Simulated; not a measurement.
An elastic constant from a strain scan in AlGaP$_{2}$

Method: DFT PBE, scalar-relativistic, plane waves, PAW. Settings: plane waves to 420 eV, k-mesh 8×8×6 (Γ-centred), Gaussian smearing 0.05 eV. No spin polarisation. Energies are free energies at this smearing, counted from the undisturbed cell; pressure is positive in compression.

Zero of the scan (relaxed at this level; it needn't be the usual structure):

```yaml
crystal:
  lattice:
    - [3.89608, 0.00000, 0.00000]
    - [0.00000, 3.89608, 0.00000]
    - [0.00000, 0.00000, 5.50200]
  atoms:
    - { symbol: Al, position: [0.50000, 0.50000, 0.50000] }
    - { symbol: Ga, position: [0.00000, 0.00000, 0.00000] }
    - { symbol: P, position: [0.00000, 0.50000, 0.25116] }
    - { symbol: P, position: [0.50000, 0.00000, 0.74884] }
```

The cell is strained by ε times the Voigt pattern (0, 0, 0, 0, 1, 0) (xx, yy, zz, yz, xz, xy; engineering shear) with fractional coordinates fixed. The cell holds 4 atoms in V0 = 83.52 Å³. The stress column is τ = (1/V0) dE/dε, got from the stress tensor σ (compression positive) at each point as −det(1 + εP) σ : P(1 + εP)⁻¹, with P the pattern as a tensor.

| ε | ΔE (meV/atom) | τ (GPa) |
| --- | --- | --- |
| -0.0400 | ? | ? |
| -0.0200 | 2.170 | -1.666 |
| 0.0000 | 0.000 | 0.000 |
| 0.0100 | 0.542 | 0.832 |
| 0.0300 | 4.886 | 2.502 |

Question: Which combination of elastic constants does this scan measure, and how large is it?

Answer: For small ε, τ = τ0 + Kε with K = pᵀCp, which for this pattern is C55 in the Cartesian frame shown. The parabola through τ at ε = -0.0200, 0 and 0.0100 has slope K = 83 GPa at zero. The energies per cell, E = NΔE, of the same two points give K = 2[E(ε₊)/ε₊ − E(ε₋)/ε₋]/[(ε₊ − ε₋)V0] = 83 GPa, in agreement. These are clamped-ion values.

Question: Predict the withheld row at ε = -0.0400 from the harmonic law, and compare.

Answer: ΔE = V0(τ0 ε + Kε²/2)/N = 8.680 meV/atom and τ = -3.33 GPa. The calculation gives 8.694 meV/atom and -3.34 GPa, a miss of 0.2 % of the harmonic energy, so the harmonic law still holds here.

Forces appear on the atoms along this scan, and letting them relax would lower the energy and soften the response.

Cost: 5 runs of about 1.6 core-minutes in all, on Arm Neoverse V2 (shared hosts).